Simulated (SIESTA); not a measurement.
ScS:

```xyz
2
Lattice="0.0000 2.5830 2.5830 2.5830 0.0000 2.5830 2.5830 2.5830 0.0000" Properties=species:S:1:pos:R:3 pbc="T T T"
Sc    2.5830    2.5830    2.5830
S     0.0000    0.0000    0.0000
```

```yaml
Program: SIESTA 5.4.2
Task: single point
Functional: PBE
Potentials_or_basis: PseudoDojo 0.4 standard (PBE files)
Basis: DZP (energy shift 0.002 Ry; radii capped at 9.5 bohr)
Grid_cutoff: 800 Ry
Energy_shift: 0.002 Ry
k_mesh: 9 × 9 × 9
Occupations: fermi-dirac, width 0.05 eV
Spin: no spin polarisation
```

On this cell: pressure 3.9 GPa; largest force zero by symmetry; band gap on the k mesh none (metal or under the smearing width).

The same run follows on a disturbed copy (atoms moved at random, drawn with an rms of 0.05 Å):

```
Sc S
1.0
     0.00000    2.58300    2.58300
     2.58300    0.00000    2.58300
     2.58300    2.58300    0.00000
Sc S
1 1
Direct
  0.49778 0.50233 0.51503
  0.99759 0.00678 0.99349
```

Problem. What changes?

Solution. The energy (extrapolated to zero smearing) moves by +9.5 meV/atom; pressure 4.1 GPa; largest force 0.530 eV/Å; band gap on the k mesh none (metal or under the smearing width).

Forces in eV/Å, atoms in the order of the input:
```
Sc  -0.322 -0.413  0.079
S    0.322  0.412 -0.080
```

Stress tensor (GPa, compression positive):
```
 4.17 -0.08  0.02
-0.08  4.42  0.02
 0.02  0.02  3.81
```

Caveats: semicore shells carry a single zeta, which can move pressures by several GPa and volumes by a few percent; the basis of atomic orbitals isn't converged, which shifts pressures, moduli and gaps.

Cost: of two timed runs behind this (PBE single point; inputs of 2 atoms), the shorter needed 49 s of wall time and the longer 53 s, on one thread of Arm Neoverse V2. Launch command of the longer: `siesta ScS.fdf > ScS.out 2>&1`. The hosts were shared with other jobs.
